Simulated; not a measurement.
CH3NH2 on the (111) surface of Si, space group Fd-3m (No. 227) (top face towards +c; held atoms: 1, 2, 3, 4, 5, 6, 7, 8, 9, 10, 11, 12), one molecule per 50.9 Å². Starting structure (upright, lowest atom H over a bridge Si-Si site; the molecule's atoms stand last):

```xyz
31
Lattice="7.6672 0.0000 0.0000 -3.8336 6.6400 0.0000 0.0000 0.0000 27.3903" Properties=species:S:1:pos:R:3 pbc="T T T"
Si    3.8336    2.2133    8.0000
Si    1.9168    5.5333    8.0000
Si    0.0000    2.2133    8.0000
Si   -1.9168    5.5333    8.0000
Si    1.9168    3.3200    8.7825
Si    3.8336    0.0000    8.7825
Si   -1.9168    3.3200    8.7825
Si    0.0000    0.0000    8.7825
Si   -1.9168    3.3200   11.1301
Si    0.0000    0.0000   11.1301
Si    1.9168    3.3200   11.1301
Si    3.8336    0.0000   11.1301
Si    3.8336    4.4267   11.8886
Si    5.7504    1.1067   11.8886
Si    0.0000    4.4267   11.8886
Si    1.9168    1.1067   11.8886
Si    0.0000    4.4267   14.3034
Si    1.9168    1.1067   14.3034
Si    3.8336    4.4267   14.3034
Si    5.7504    1.1067   14.3034
Si   -1.9168    5.5333   14.9866
Si    0.0000    2.2133   14.9866
Si    1.9168    5.5333   14.9866
Si    3.8336    2.2133   14.9866
C     2.1300    1.2112   17.4317
N     2.4681    1.3603   18.8402
H     2.8752    0.5533   16.9366
H     2.1463    2.2050   16.9366
H     1.1176    0.7644   17.3230
H     2.4068    0.4156   19.2841
H     1.7287    1.9518   19.2841
```

The calculation used an electronic-structure code, DFT PBE+D3(BJ), scalar-relativistic, plane waves, PAW. Plane waves to 420 eV, a k mesh through Γ of 3×3×1 on the computed 31-atom cell and Gaussian smearing (0.05 eV); no spin polarisation. The cell repeats along c with a dipole correction in the vacuum.

E_ads is per molecule, from the clean relaxed slab and the free relaxed molecule; negative means bound; no zero-point or thermal terms, forces under 0.04 eV/Å, and the free molecule is spin-polarised where open-shell. Heights count from the highest slab atom.

Q: How strongly does it adsorb?

A: -0.34 eV.

Q: Does the molecule survive, and how close does it come to the surface?

A: It stays whole. Its lowest atom lies 1.73 Å over the highest slab atom; shortest contacts H–Si 2.57 Å.

Q: How does the dipole along +c change?

A: The dipole changes by +0.077 e·Å a cell.

Each end is the local minimum that its start leads to.

Spin polarisation was left out, and a magnetic state may lie lower. An atom lies near a switch of its D3 coefficient C6 between reference coordination numbers, so the dispersion energy changes steeply there and can make or shift the minimum.

Wall times, where recorded: PBE+D3(BJ) cell relaxation (2 atoms), 4.2 s on 2 threads; PBE+D3(BJ) single point (3 runs, 7 to 31 atoms), 8.8 to 50 s each on 2 threads; PBE+D3(BJ) relaxation (4 runs, 7 to 31 atoms), 23 s to 38 min each on 2 to 4 threads. They ran on various AMD EPYC, Arm Neoverse and Intel Xeon processors. Launch command of the longest: `dft run input.yaml --threads 2 --pin off --max-ram 5120MiB --backend cpu --events-out ev --progress --plain --runs-dir out`. The times give a sense of scale, and aren't a controlled comparison. The hosts were shared, and the program was a development build.
